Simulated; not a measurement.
The cell is SrLaAlO4 (I4mm) from a database structure; cell and atoms were relaxed with r2SCAN. The symmetry is I4mm (No. 107, tetragonal); a = 3.766 Å, c = 12.510 Å in the conventional setting, 12.67 Å³ an atom. Around Sr lie 9 O at 2.47–2.68 Å; around La lie 9 O at 2.45–2.67 Å; around Al lie 6 O at 1.89–2.08 Å; around O lie 1 Al at 2.08 Å and 1 Sr at 2.47 Å and 4 La at 2.67 Å; around O lie 1 Al at 1.96 Å and 1 La at 2.45 Å and 4 Sr at 2.68 Å; around O lie 2 Al at 1.89 Å and 2 La at 2.55 Å and 2 Sr at 2.62 Å.

```cif
data_structure
_symmetry_space_group_name_H-M 'I4mm'
_symmetry_Int_Tables_number 107
_cell_length_a 3.7659
_cell_length_b 3.7659
_cell_length_c 12.5105
_cell_angle_alpha 90.000
_cell_angle_beta 90.000
_cell_angle_gamma 90.000
_cell_volume 177.42
loop_
_atom_site_label
_atom_site_type_symbol
_atom_site_symmetry_multiplicity
_atom_site_Wyckoff_symbol
_atom_site_fract_x
_atom_site_fract_y
_atom_site_fract_z
_atom_site_occupancy
Sr1 Sr 2 a 0.50000 0.50000 0.14207 1
La1 La 2 a 0.00000 0.00000 0.35832 1
Al1 Al 2 a 0.00000 0.00000 0.00561 1
O1 O 2 a 0.50000 0.50000 0.33932 1
O2 O 2 a 0.00000 0.00000 0.16261 1
O3 O 4 b 0.00000 0.50000 0.49603 1
```

3 runs of the program on this cell differ in the functional (and in the settings that go with it). Levels are in eV from each run's valence top; v1 is the last filled band, c1 the first empty one.

Run A, mean stress -6.9 GPa (compression positive):
```
point     v4     v3     v2     v1    c1    c2
    Γ  -0.80  -0.27  -0.27  -0.19  3.48  4.61
    X  -0.93  -0.70  -0.25  -0.02  4.37  4.57
    P  -1.09  -0.48  -0.48  -0.02  4.52  4.52
    N  -1.15  -1.11  -0.58  -0.34  4.48  4.63
```

Run B, mean stress +3.1 GPa (compression positive):
```
point     v4     v3     v2     v1     c1     c2
    Γ  -1.03  -0.34  -0.34  -0.19  13.25  14.78
    X  -1.17  -0.87  -0.32  -0.13  14.61  15.63
    P  -1.30  -0.57  -0.57  -0.13  15.06  15.06
    N  -1.39  -1.35  -0.75  -0.43  15.83  15.97
```

Run C, mean stress 0.0 GPa (compression positive):
```
point     v4     v3     v2     v1    c1    c2
    Γ  -0.80  -0.28  -0.28  -0.19  4.02  5.35
    X  -0.96  -0.71  -0.26  -0.02  5.02  5.26
    P  -1.10  -0.48  -0.48  -0.02  5.18  5.18
    N  -1.16  -1.10  -0.59  -0.34  5.17  5.30
```

**Question.** Match the runs to LDA, r2SCAN, Hartree-Fock.

**Answer.** A is LDA, B is Hartree-Fock, C is r2SCAN. In order of the gap: LDA 2.97, r2SCAN 3.53, Hartree-Fock 12.56 eV. The stress vanishes for r2SCAN, which relaxed the cell.

(Simulation; spin polarisation is off.)

Spin-orbit coupling is left out.

The program warns that its thresholds are loose for a hybrid's stress.

Time and hardware: 6 timed runs behind this (inputs of 7 atoms) took 16 s to 6.7 min of wall time each (median 38 s), on 2 threads of AMD EPYC 7R13 (Zen 3), plus one NVIDIA H100 GPU for one of the runs. Of these: LDA single point, 16 s on 2 threads; r2SCAN single point, 33 s on 2 threads; r2SCAN relaxation, 1.7 min on 2 threads. This isn't a like-for-like benchmark. The hosts were shared with other jobs. The program was a development build.
